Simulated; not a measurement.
Runs of the program on TiAs. It takes space group P6_3/mmc (No. 194, hexagonal). The conventional cell has a = 3.680 Å, b = 3.680 Å, c = 6.024 Å, α = 90.00°, β = 90.00°, γ = 120.00°. Around As (site symmetry -6m2) lie 6 Ti at 2.60 Å. Around Ti (site symmetry -3m) lie 6 As at 2.60 Å. The cell is a database's computed one.

```tsv
task	level	potentials or basis	k mesh	cutoff (eV)	smearing	basis error allowed	mesh quality	gap on the mesh (eV)	pressure (GPa)
band structure	PBEsol	all-electron LAPW, scalar-relativistic	8 × 8 × 5	244	fermi-dirac 0.05 eV	0.002 eV/atom	not flagged	-	-3.5
single point	PBEsol	all-electron LAPW, scalar-relativistic	5 × 5 × 3	244	fermi-dirac 0.03 eV	0.002 eV/atom	coarse	none	-3.6
phonons	PBEsol	all-electron LAPW, scalar-relativistic	8 × 8 × 5	261	fermi-dirac 0.05 eV	0.002 eV/atom	not flagged	none	-
density of states	PBEsol	all-electron PAW datasets made for the crystal	8 × 8 × 5	320	fermi-dirac 0.05 eV	-	not flagged	none	-3.5
band structure	LDA	all-electron LAPW, scalar-relativistic	8 × 8 × 5	244	fermi-dirac 0.05 eV	0.002 eV/atom	not flagged	-	(a)
band structure	r2SCAN	all-electron LAPW, scalar-relativistic	8 × 8 × 5	244	fermi-dirac 0.05 eV	0.002 eV/atom	not flagged	-	-0.2
```

Alike in all rows: no spin polarisation; cell as given.

Fill in the values left out.

(a) -6.7.

Caveats: some runs use coarse meshes; the k mesh is thin for a metal, which can move the energy by tens of meV per atom (some runs); a metal's response needs a denser mesh (some runs); the program warned that the printed levels may be off, so bands, gaps and densities of states are rough (some runs).

A k mesh can miss the band edges, and the runs leave out spin-orbit coupling on As.

A gap of «none» marks a metal or a gap under the smearing width.

The runs don't all hold the same shells in valence.

Run times: 6 timed runs behind this took 4 s to 2.2 min of wall time each (median 19 s), on 2 threads of Arm Neoverse V2. Among them: PBEsol single point (4 atoms), 4 s; LDA band structure (4 atoms), 19 s; PBEsol band structure (4 atoms), 19 s; r2SCAN band structure (4 atoms), 23 s; PBEsol phonon run, 2.2 min. Launch command: `dft run input.yaml --threads 2 --pin off --max-ram 8192MiB --backend cpu --events-out ev --progress --plain --runs-dir out`. Each time covers all that its run computed. The hosts were shared, and the program was a development build.
